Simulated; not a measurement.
# MgSe (F-43m): further runs

The runs below take MgSe through band structure, single point, equation of state, with LDA, PBEsol.

All numbers are computed with an electronic-structure code; they aren't measurements. Logs are shortened: lines on timing, memory, paths and dates and some standing lists are left out, and cuts for length are marked.

### 1 The crystal as given

Symmetry: F-43m, No. 216, cubic system. The conventional cell has a = 5.938 Å, b = 5.938 Å, c = 5.938 Å, α = 90.00°, β = 90.00°, γ = 90.00°. Se (site symmetry -43m) is surrounded by 4 Mg at 2.57 Å. Mg (site symmetry -43m) has 4 Se at 2.57 Å as nearest neighbours.

The cell comes from a database or a generator and needn't be the stable form of this composition.

### 2 Band structure, LDA

The input, input.yaml:

```yaml
crystal:
  lattice:
    - [0.0, 2.9689276942, 2.9689276942]
    - [2.9689276942, 0.0, 2.9689276942]
    - [2.9689276942, 2.9689276942, 0.0]
  atoms:
    - { symbol: Se, position: [0.75, 0.75, 0.75] }
    - { symbol: Mg, position: [0.0, 0.0, 0.0] }
hamiltonian:
  xc: lda
  pseudopotentials: { kind: paw }
kpoints:
  mp_grid: { grid: [8, 8, 8] }
  band_path:
    path:
      - [[0.0, 0.0, 0.0], [0.5, 0.0, 0.5], [0.5, 0.25, 0.75], [0.375, 0.375, 0.75], [0.0, 0.0, 0.0], [0.5, 0.5, 0.5], [0.625, 0.25, 0.625], [0.5, 0.25, 0.75], [0.5, 0.5, 0.5], [0.375, 0.375, 0.75]]
      - [[0.625, 0.25, 0.625], [0.5, 0.0, 0.5]]
    npoints: 14
scf:
  occupations: { method: fermi_dirac, width: 0.05 }
  n_extra_bands: 6
output:
  forces: true
  stress: true
  eigenvalues: true
  fatbands: true
```

Potentials or basis: built-in PAW.

On the command line:

```sh
$ dft run input.yaml --threads 2 --pin off --max-ram 5632MiB --backend cpu --events-out ev --progress --plain --runs-dir out
```

Output:

```text
Warning: RAYON_NUM_THREADS=2 ignored (pool sized by the plan → 2); use --threads N
scf.n_extra_bands = 6 over 13 filled bands (N_el = 26.0): the run solves 19 bands
Engine: dft, x86_64-unknown-linux-gnu
Pseudopotentials: kind: paw
Pseudopotential: Se, paw, valence charge 16, recommended cutoff 420 eV (normal), Se.paw
Pseudopotential: Mg, paw, valence charge 10, recommended cutoff 420 eV (normal), Mg.paw
Functional definition: SPW92
  exchange = slater_x
  correlation = pw_c
Crystal: 2 atoms, lattice volume = 52.339 Å³
Basis set: ecut = 420 eV, 965 PW (Γ)
Bands: 19, of which v1, the nominal top of the filled ones, is band 13 counted from 1 (12 counted from 0)
Symmetry: 24 space group operations
Space group: F-43m (ITA 216), of the structure as read, at distance tolerance 3.7e-5 Å
k-points: 29 of 512 (time reversal used)
Non-local potential: Se, projectors of the file, l = 0: 2, l = 1: 2, l = 2: 3, l = 3: 1
Non-local potential: Mg, projectors of the file, l = 0: 3, l = 1: 2, l = 2: 1
PAW form: soft (Blöchl's): semilocal exchange-correlation on the pseudo side does not see the compensation charge
PAW frozen core: Se, regenerated for the run's functional, and the local potential with it (the file was generated under x = pbe(κ = 0.804, μ = 0.2195149727645171), c = pbe(β = 0.06672455060314922))
PAW frozen core: Mg, regenerated for the run's functional, and the local potential with it (the file was generated under x = pbe(κ = 0.804, μ = 0.2195149727645171), c = pbe(β = 0.06672455060314922))
PAW one-centre angular grid: Se, 590 points (default); XC on 64 Gauss nodes
PAW one-centre angular grid: Mg, 110 points (default); XC on 64 Gauss nodes
Initial density: superposition of atomic densities (neutral atoms: chi_scale 0, normalization atom), corrected by the library's trained network
Initial wavefunctions: pseudopotential atomic-orbital guess
Functional: x = slater, c = lda
SCF iter   1: F=—  HF=-7287.333019 eV  |F-HF|=—  |Δ(HF+E_count)|=         —  Δρ=5.21e-3  dr2=5.97e-3  ethr=1.77e-3  ⟨swp⟩=6.0  Hψ=2672  notcnv=0  defer=4
preconditioner: auto → none  [insulator: Δε(μ)=2.390 eV  Ē_g=11.943 eV  σ=0.050 eV  W_gap=1.00  n_scr=14 (ndim 8)  ℏωp=14.5 eV  f_vac=0.119  D(μ)=0.00/eV (n_scr^D=0)  ε∞_Penn≈2.5]
SCF iter   2: F=—  HF=-7287.328704 eV  |F-HF|=—  |Δ(HF+E_count)|=   4.32e-3  Δρ=2.16e-3  dr2=1.13e-3  ethr=2.30e-5  ⟨swp⟩=2.0  Hψ=1277  notcnv=0  defer=25
SCF iter   3: F=—  HF=-7287.328274 eV  |F-HF|=—  |Δ(HF+E_count)|=   4.30e-4  Δρ=3.58e-4  dr2=3.79e-5  ethr=4.35e-6  ⟨swp⟩=2.0  Hψ=770  notcnv=0  defer=25
SCF iter   4: F=—  HF=-7287.328262 eV  |F-HF|=—  |Δ(HF+E_count)|=   1.20e-5  Δρ=8.29e-5  dr2=6.92e-6  ethr=1.46e-7  ⟨swp⟩=2.0  Hψ=857  notcnv=0  defer=25
SCF iter   5: F=—  HF=-7287.328258 eV  |F-HF|=—  |Δ(HF+E_count)|=   3.35e-6  Δρ=1.60e-5  dr2=1.01e-7  ethr=2.66e-8  ⟨swp⟩=2.0  Hψ=857  notcnv=0  defer=25
SCF iter   6: F=-7287.328258 eV  HF=-7287.328258 eV  |F-HF|=4.22e-9  |Δ(HF+E_count)|=   1.78e-8  Δρ=2.82e-6  dr2=2.40e-9  ethr=3.85e-10  ⟨swp⟩=7.2  Hψ=2310  notcnv=0
SCF 1 converged in 6 iterations: F = -7287.328258 eV  dr2 = 2.40e-9
NSCF: frozen V_eff on 142 k-points
SCF converged after 6 iterations
Free energy (F): -7287.328258 eV
Harris-Foulkes:  -7287.328258 eV  (|F-HF|=4.22e-9)
Internal energy: -7287.328258 eV  (E = F + TS)
E sigma→0 (E₀):  -7287.328258 eV
Fermi energy:    5.217895 eV
--- Per-component energies (eV) ---
  E_band       = -779.416059
  E_kinetic    = 196.544667
  E_local      = -4411.598079  (includes V_loc(G=0)·N_el)
  E_nonlocal   = -493.810368
  E_hartree    = 1940.240628
  E_xc         = -133.085744
  E_vxc        = -136.850127  (∫ρ·V_xc dr)
  E_paw        = -2097.724697  (= ΣΔE_a)
  E_vpaw       = 185.818344  (= ΣTr[D̂ρ^β])
  E_aug_tail   = -0.000579  (compensation charges beyond the density's cutoff)
  E_ewald      = -2290.261928
  E_core_change = 2.367842  (= ΣΔE_core)
  E_smearing   = -0.000000  (= −TS)
  E_closure    = -0.000000  (closes the sum)
  Σ components = -7287.328258   (vs F -7287.328258, Δ=0.00e0)
--- Forces (eV/Å), atoms counted from 1 ---
  atom   1  Se     0.00000000    -0.00000000    -0.00000000
  atom   2  Mg    -0.00000000     0.00000000    -0.00000000
  max |Σ_I F_I| component: 1.76e-16 eV/Å
--- Stress (GPa, compression-positive) ---
       -1.596917       0.000000      -0.000000
        0.000000      -1.596917       0.000000
       -0.000000       0.000000      -1.596917
  P = ⅓ Tr σ = -1.5969 GPa (-15.969 kbar)
--- Band table (eV; the first three rows and the last of 29) ---
  k-point 0: bands = ["-69.7012", "-41.7830", "-41.7830", "-41.7830", "-41.7785", "-41.7785", "-37.1275", "-37.1275", "-37.1275", "-7.7368", "3.9548", "3.9548", "3.9548", "6.3559", "10.9677", "10.9677", "10.9677", "14.2329", "14.2329"]
  k-point 1: bands = ["-69.7012", "-41.7830", "-41.7830", "-41.7830", "-41.7785", "-41.7785", "-37.1278", "-37.1276", "-37.1276", "-7.6632", "3.1455", "3.8936", "3.8936", "7.1270", "10.7862", "11.1422", "11.1422", "13.6587", "13.6587"]
  k-point 2: bands = ["-69.7012", "-41.7829", "-41.7829", "-41.7828", "-41.7785", "-41.7785", "-37.1284", "-37.1277", "-37.1277", "-7.4743", "1.9266", "3.7565", "3.7565", "7.9379", "10.9785", "11.2274", "11.2274", "13.6225", "13.6225"]
  k-point 28: bands = ["-69.7011", "-41.7828", "-41.7827", "-41.7826", "-41.7786", "-41.7785", "-37.1291", "-37.1285", "-37.1283", "-6.9841", "1.4289", "2.0370", "2.5261", "9.0243", "10.9714", "11.3360", "11.5245", "15.2754", "16.6316"]
```

fatbands.tsv:

```text
# ik	k_distance	band	e_minus_ef	se0_l0_4S	se0_l1_4P	se0_l2_3D	mg1_l0_2S	mg1_l0_3S	mg1_l1_2P
# fermi_ev = 5.217895
# lock_threshold_ev = 1e-12
# [0, 0, 0] at k_distance = 0.000000
# [0.5, 0, 0.5] at k_distance = 1.058157
# [0.5, 0.25, 0.75] at k_distance = 1.587236
# [0.375, 0.375, 0.75] at k_distance = 1.961351
# [0, 0, 0] at k_distance = 3.083696
# [0.5, 0.5, 0.5] at k_distance = 4.000088
# [0.625, 0.25, 0.625] at k_distance = 4.648074
# [0.5, 0.25, 0.75] at k_distance = 5.022189
# [0.5, 0.5, 0.5] at k_distance = 5.770419
# [0.375, 0.375, 0.75] at k_distance = 6.418406
# [0.625, 0.25, 0.625] at k_distance = 6.418406
# [0.5, 0, 0.5] at k_distance = 6.792521
# jumps = 127
# n_points = 142
0	0.000000	0	-74.919068	0.000008	0.000000	0.000000	0.999258	0.000702	0.000000
0	0.000000	1	-47.000905	0.000000	0.000001	0.999942	0.000000	0.000000	0.000047
0	0.000000	2	-47.000905	0.000000	0.000001	0.999942	0.000000	0.000000	0.000047
0	0.000000	3	-47.000905	0.000000	0.000001	0.999942	0.000000	0.000000	0.000047
0	0.000000	4	-46.996415	0.000000	0.000000	0.999992	0.000000	0.000000	0.000000
0	0.000000	5	-46.996415	0.000000	0.000000	0.999992	0.000000	0.000000	0.000000
[... 2519 lines left out ...]
132	6.552018	16	8.843487	0.000000	0.015712	0.000001	0.000000	0.000000	0.000000
132	6.552018	17	8.862860	0.001187	0.016426	0.000001	0.000045	0.018590	0.000002
```

It took 5.4 s on 2 threads of Intel Xeon at 2.70GHz, shared host; peak memory 0.36 GiB.

What came out:

| Quantity | Value |
| --- | --- |
| Free energy | -7287.3283 eV |
| Pressure | -1.6 GPa |
| Band gap on the k mesh | 2.40 eV, direct |
| Band gap along the path | 2.40 eV, direct |

Levels at the corners of the path, in eV from the valence-band top:
| point | band 9 | band 10 | band 11 | band 12 | band 13 | band 14 | band 15 | band 16 | band 17 | band 18 |
| --- | --- | --- | --- | --- | --- | --- | --- | --- | --- | --- |
| Γ | -41.08 | -11.69 | 0.00 | 0.00 | 0.00 | 2.40 | 7.01 | 7.01 | 7.01 | 10.28 |
| X | -41.08 | -10.94 | -2.99 | -1.12 | -1.12 | 3.27 | 4.74 | 10.51 | 11.08 | 11.08 |
| W | -41.08 | -10.94 | -2.53 | -1.92 | -1.43 | 5.07 | 7.02 | 7.38 | 7.57 | 11.32 |
| K | -41.08 | -10.96 | -2.69 | -1.97 | -0.89 | 4.15 | 6.25 | 8.94 | 9.33 | 9.51 |
| Γ | -41.08 | -11.69 | 0.00 | 0.00 | 0.00 | 2.40 | 7.01 | 7.01 | 7.01 | 10.28 |
| L | -41.08 | -11.13 | -3.27 | -0.37 | -0.37 | 4.04 | 6.83 | 6.83 | 8.00 | 11.34 |
| U | -41.08 | -10.96 | -2.69 | -1.97 | -0.89 | 4.15 | 6.25 | 8.94 | 9.33 | 9.51 |
| W | -41.08 | -10.94 | -2.53 | -1.92 | -1.43 | 5.07 | 7.02 | 7.38 | 7.57 | 11.32 |
| L | -41.08 | -11.13 | -3.27 | -0.37 | -0.37 | 4.04 | 6.83 | 6.83 | 8.00 | 11.34 |
| K | -41.08 | -10.96 | -2.69 | -1.97 | -0.89 | 4.15 | 6.25 | 8.94 | 9.33 | 9.51 |
| U | -41.08 | -10.96 | -2.69 | -1.97 | -0.89 | 4.15 | 6.25 | 8.94 | 9.33 | 9.51 |
| X | -41.08 | -10.94 | -2.99 | -1.12 | -1.12 | 3.27 | 4.74 | 10.51 | 11.08 | 11.08 |

Caveat: the PAW data sets come from PBE, with cores solved anew for the run's functional, which leaves a small shift of forces and pressure.

### 3 Band structure, PBEsol

Edit input.yaml of step 2 so:

```diff
@@ -9,3 +9,3 @@
 hamiltonian:
-  xc: lda
+  xc: pbesol
   pseudopotentials: { kind: paw }
@@ -25,2 +25,6 @@
   eigenvalues: true
-  fatbands: true
+  fatbands: false
+  write_density: true
+  write_potential: true
+  elf: true
+  volumetric_format: npy
```

Potentials or basis: built-in PAW.

On the command line:

```sh
$ dft run input.yaml --threads 2 --pin off --max-ram 5632MiB --backend cpu --events-out ev --progress --plain --runs-dir out
```

Wall time 4 s (2 threads of Intel Xeon at 2.70GHz, shared host); peak memory 0.38 GiB.

It converged, with:

```
Free energy             : -7338.6837 eV
Pressure                : 0.0 GPa
Band gap on the k mesh  : 2.52 eV, direct
Band gap along the path : 2.52 eV, direct
```

Levels at the corners of the path, in eV from the valence-band top:
| point | band 10 | band 11 | band 12 | band 13 | band 14 | band 15 | band 16 | band 17 |
| --- | --- | --- | --- | --- | --- | --- | --- | --- |
| Γ | -11.64 | 0.00 | 0.00 | 0.00 | 2.52 | 7.08 | 7.08 | 7.08 |
| X | -10.89 | -2.97 | -1.12 | -1.12 | 3.29 | 4.83 | 10.62 | 11.21 |
| W | -10.89 | -2.50 | -1.91 | -1.43 | 5.08 | 7.13 | 7.46 | 7.61 |
| K | -10.90 | -2.66 | -1.97 | -0.89 | 4.19 | 6.32 | 9.02 | 9.39 |
| Γ | -11.64 | 0.00 | 0.00 | 0.00 | 2.52 | 7.08 | 7.08 | 7.08 |
| L | -11.08 | -3.25 | -0.37 | -0.37 | 4.15 | 6.88 | 6.88 | 8.03 |
| U | -10.90 | -2.66 | -1.97 | -0.89 | 4.19 | 6.32 | 9.02 | 9.39 |
| W | -10.89 | -2.50 | -1.91 | -1.43 | 5.08 | 7.13 | 7.46 | 7.61 |
| L | -11.08 | -3.25 | -0.37 | -0.37 | 4.15 | 6.88 | 6.88 | 8.03 |
| K | -10.90 | -2.66 | -1.97 | -0.89 | 4.19 | 6.32 | 9.02 | 9.39 |
| U | -10.90 | -2.66 | -1.97 | -0.89 | 4.19 | 6.32 | 9.02 | 9.39 |
| X | -10.89 | -2.97 | -1.12 | -1.12 | 3.29 | 4.83 | 10.62 | 11.21 |

Caveat: the PAW data sets come from PBE, with cores solved anew for the run's functional, which leaves a small shift of forces and pressure.

[end of part 1 of 2]
